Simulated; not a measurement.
# RbBH4: the cell at several levels of theory

An exercise on one series of results from a longer session: the logs are not shown, and one member is left open.

Program: an electronic-structure code. PAW datasets, plane waves, zero pressure. Spin-unpolarised throughout; all numbers are computed.

**The structure to begin with**

Space group F-43m (No. 216), cubic; conventional cell a = 6.906 Å, 13.73 Å³ an atom. Around Rb lie 12 H at 2.92 Å; around B lie 4 H at 1.23 Å; around H lie 1 B at 1.23 Å.

The structure in full:

Space group F-43m (No. 216). a = 6.906 Å, b = 6.906 Å, c = 6.906 Å, α = 90.00°, β = 90.00°, γ = 90.00°
```json
{"atom": "Rb", "site": "4a", "symmetry": "-43m", "x": "0.0000", "y": "0.0000", "z": "0.0000"}
{"atom": "B", "site": "4b", "symmetry": "-43m", "x": "0.5000", "y": "0.0000", "z": "0.0000"}
{"atom": "H", "site": "16e", "symmetry": ".3m", "x": "0.1024", "y": "0.3976", "z": "0.1024"}
```

The first run:

File input.yaml:

```yaml
crystal:
  lattice:
    - [0.0, 3.45324022, 3.45324022]
    - [3.45324022, 0.0, 3.45324022]
    - [3.45324022, 3.45324022, 0.0]
  atoms:
    - { symbol: Rb, position: [0.0, 0.0, 0.0] }
    - { symbol: B, position: [0.5, 0.5, 0.5] }
    - { symbol: H, position: [0.6024152, 0.6024152, 0.6024152] }
    - { symbol: H, position: [0.1927544, 0.6024152, 0.6024152] }
    - { symbol: H, position: [0.6024152, 0.6024152, 0.1927544] }
    - { symbol: H, position: [0.6024152, 0.1927544, 0.6024152] }
kpoints:
  mp_grid: { grid: [6, 6, 6] }
hamiltonian:
  xc: pbe
scf:
  occupations: { method: fermi_dirac, width: 0.02 }
relax:
  f_tol: 0.005
  cell: {}
```

On the command line:

```
$ dft run input.yaml --threads 4 --pin off --max-ram 5529MiB --backend cpu --events-out ev --progress --plain --runs-dir out
```

Steps of the session up to this table: Relaxation with PBE; Relaxation with r2SCAN; Relaxation with PBEsol; LDA: cell and atoms.

One table of the session follows, with a row left open; its other results are not shown here.

It belongs to the step «The cells side by side». 

| level | a (Å) | volume (Å³/atom) |
| --- | --- | --- |
| PBE | 7.034 | 14.503 |
| r2SCAN | ? | ? |
| PBEsol | 6.853 | 13.408 |
| LDA | 6.669 | 12.360 |

Q: Estimate the row for r2SCAN from the others.

**Answer.** a (Å): 6.933; volume (Å³/atom): 13.884. In the column «a (Å)» it lies between PBEsol (6.853) and PBE (7.034).

The first relaxation changed the volume by +5.7 % from the start. LDA gives the smallest cell and PBE the largest; they differ by 17.3 % in volume, a mean of 5.5 % in length.

Wall times with 6 atoms in the input: PBEsol relaxation, 2 s; PBE relaxation, 2.9 s; LDA relaxation, 3.5 s; r2SCAN relaxation, 4.6 s. They ran on 4 threads of Arm Neoverse V2. Each time covers all that its run computed. The hosts were shared, and the program was a development build.
